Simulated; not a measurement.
## Density of states of TlBiS2

```
CELL_PARAMETERS angstrom
2.05205 1.18475 7.29067
-2.05205 1.18475 7.29067
0.00000 -2.36950 7.29067
ATOMIC_POSITIONS crystal
Tl 0.50000 0.50000 0.50000
Bi 0.00000 0.00000 0.00000
S 0.26240 0.26240 0.26240
S 0.73760 0.73760 0.73760
```

Structure: COD 2209681, as refined from experiment and not relaxed.

No spin–orbit coupling, which matters for the heavy atoms here.

All numbers below come from DFT, PBE, all-electron LAPW, scalar-relativistic.

Numerical set-up: a Γ-centred 8×8×8 k mesh, Fermi–Dirac smearing of 0.03 eV, basis error target 1 meV/atom, no spin polarisation.

Q: Which of the resolved shells contributes most in the top eV of the valence band?

A: S 3p, with 68 % of all states there; Tl 6s follows with 15 %.

Q: Tabulate the density of states.

A: States per eV and cell, averaged over 0.6 eV, from -9.4 to 6.0 eV, with energies (bin centres) from the valence-band top; empty bins are left out. The partial columns, the largest 3 alone, are projections on Löwdin-orthogonalised atomic shells (those that the program's projection atoms carry: the occupied ones and, for some elements, an empty d or f shell; other empty shells have no column), summed over atoms of an element. Weights on diffuse s and p shells depend on that basis and aren't pure angular character.
| E (eV) | total | S 3p | Bi 6p | Tl 6p |
| --- | --- | --- | --- | --- |
| -9.2 | 0.84 | 0.09 | 0.01 | 0.01 |
| -8.6 | 0.11 | 0.01 | 0.00 | 0.00 |
| -6.2 | 0.02 | 0.00 | 0.00 | 0.00 |
| -5.6 | 3.32 | 1.00 | 0.23 | 0.15 |
| -5.0 | 0.38 | 0.18 | 0.10 | 0.03 |
| -4.4 | 1.79 | 0.96 | 0.52 | 0.11 |
| -3.8 | 2.65 | 1.55 | 0.77 | 0.12 |
| -3.2 | 2.96 | 1.81 | 0.76 | 0.12 |
| -2.6 | 2.64 | 1.88 | 0.42 | 0.19 |
| -2.0 | 3.77 | 3.12 | 0.12 | 0.31 |
| -1.4 | 2.62 | 2.07 | 0.08 | 0.13 |
| -0.8 | 3.01 | 2.13 | 0.10 | 0.12 |
| -0.2 | 0.18 | 0.11 | 0.01 | 0.00 |
| 0.4 | 0.01 | 0.00 | 0.00 | 0.00 |
| 1.0 | 0.42 | 0.06 | 0.16 | 0.12 |
| 1.6 | 2.08 | 0.32 | 0.80 | 0.60 |
| 2.2 | 2.66 | 0.48 | 1.21 | 0.67 |
| 2.8 | 3.48 | 0.80 | 1.59 | 0.80 |
| 3.4 | 1.34 | 0.36 | 0.49 | 0.38 |
| 4.0 | 2.53 | 0.64 | 0.58 | 0.87 |
| 4.6 | 3.61 | 0.70 | 0.54 | 1.45 |
| 5.2 | 3.37 | 0.63 | 0.37 | 1.63 |
| 5.8 | 1.83 | 0.22 | 0.14 | 0.77 |

Timing: the run behind this (4 atoms in its input) took 1.8 min of wall time on one thread (processor not recorded). Command: `dft run input.yaml --threads 1 --pin off --max-ram 3072MiB --backend cpu --events-out ev --progress --plain --runs-dir out`. The program was a development build.
